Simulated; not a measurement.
MnSe:

```
CELL_PARAMETERS angstrom
0.00000 2.73429 2.73429
2.73429 0.00000 2.73429
2.73429 2.73429 0.00000
ATOMIC_POSITIONS crystal
Se 0.50000 0.50000 0.50000
Mn 0.00000 0.00000 0.00000
```

The cell is a database's computed one.

Program: an electronic-structure code. Alike in all runs: cell as given. Hardware: 2 threads of Arm Neoverse V1, with other jobs on the host.

**Question.** Order these runs on this cell by their wall time, lowest first.
A. task band structure; level LDA+U; potentials or basis built-in PAW; spin collinear, ferromagnetic start; U Mn d U = 6 eV; k mesh 8 × 8 × 8; cutoff (eV) 420; smearing fermi-dirac 0.05 eV; points for each segment of the path 14; hubbard projectors ortho-atomic (the default); double counting fll (the default); mesh quality not flagged
B. task single point; level B3LYP; potentials or basis built-in PAW; spin non-collinear, ferromagnetic start; k mesh 4 × 4 × 4; cutoff (eV) 420; smearing gaussian 0.05 eV; mesh quality coarse
C. task band structure; level PBEsol0; potentials or basis built-in PAW; spin collinear, ferromagnetic start; k mesh 4 × 4 × 4; cutoff (eV) 420; smearing fermi-dirac 0.05 eV; points for each segment of the path 4; mesh quality coarse
D. task band structure; level PBEsol; potentials or basis PseudoDojo standard (PBEsol files); spin collinear, ferromagnetic start; k mesh 8 × 8 × 8; cutoff (eV) 1306; smearing fermi-dirac 0.05 eV; points for each segment of the path 14; mesh quality not flagged

**Answer.** A (7 s), D (16 s), B (67 s), C (200 s).

Caveats: some runs use coarse meshes; a cell with one magnetic atom can't hold antiferromagnetic order, which such compounds often take; the magnetic or orbital state may not be the lowest (some runs).

Not every run made on this cell is shown here.
